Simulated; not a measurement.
# Random displacements in GaN

Theory: DFT LDA, scalar-relativistic, plane waves, PAW. The runs took a 420 eV cutoff, a Γ-centred 6×6×6 mesh and Gaussian smearing (0.05 eV). No spin polarisation. Energies are free energies at this smearing, counted from the undisturbed cell; pressure is positive in compression.

Zero of the scan (as given, not relaxed at this level; this zinc-blende form isn't the usual structure):

```xyz
8
Lattice="4.5070 0.0000 0.0000 0.0000 -4.5070 0.0000 0.0000 0.0000 -4.5070" Properties=species:S:1:pos:R:3 pbc="T T T"
Ga    0.0000   -2.2535   -2.2535
Ga    2.2535    0.0000   -2.2535
Ga    2.2535   -2.2535    0.0000
Ga    0.0000    0.0000    0.0000
N     3.3803   -3.3803   -3.3803
N     1.1268   -1.1268   -3.3803
N     1.1268   -3.3803   -1.1268
N     3.3803   -1.1268   -1.1268
```

The atoms are displaced (Å, in the unstrained cell):

| atom | ux | uy | uz |
| --- | --- | --- | --- |
| Ga1 | 0.060 | 0.083 | 0.003 |
| Ga2 | 0.002 | 0.109 | -0.025 |
| Ga3 | -0.072 | 0.030 | -0.047 |
| Ga4 | -0.037 | -0.063 | 0.005 |
| N5 | -0.104 | -0.071 | 0.122 |
| N6 | 0.018 | -0.074 | 0.007 |
| N7 | 0.123 | -0.029 | -0.002 |
| N8 | 0.009 | 0.015 | -0.063 |

Strain (Voigt, engineering shear): (0.0191, -0.0255, -0.0417, -0.0052, 0.0478, 0.0220).

(1) What are the energy change, the stress and the forces?

Results:

(1) ΔE = 221.6 meV/atom; stress (xx, yy, zz, yz, xz, xy; compression positive) (6.78, 11.63, 16.15, 1.53, -20.01, -0.81) GPa; gap on the mesh 1.79 eV.
```csv
atom,Fx (eV/Å),Fy,Fz
Ga1,-1.17,-2.80,0.44
Ga2,-1.41,-5.22,1.12
Ga3,2.59,-1.02,-0.06
Ga4,0.15,1.01,0.22
N5,4.83,3.98,-4.56
N6,-0.29,2.69,-0.18
N7,-4.11,1.19,1.71
N8,-0.58,0.17,1.31
```

Cost: 1 run of about 0.27 core-minutes, on AMD EPYC 9R45 (Zen 5) (shared hosts).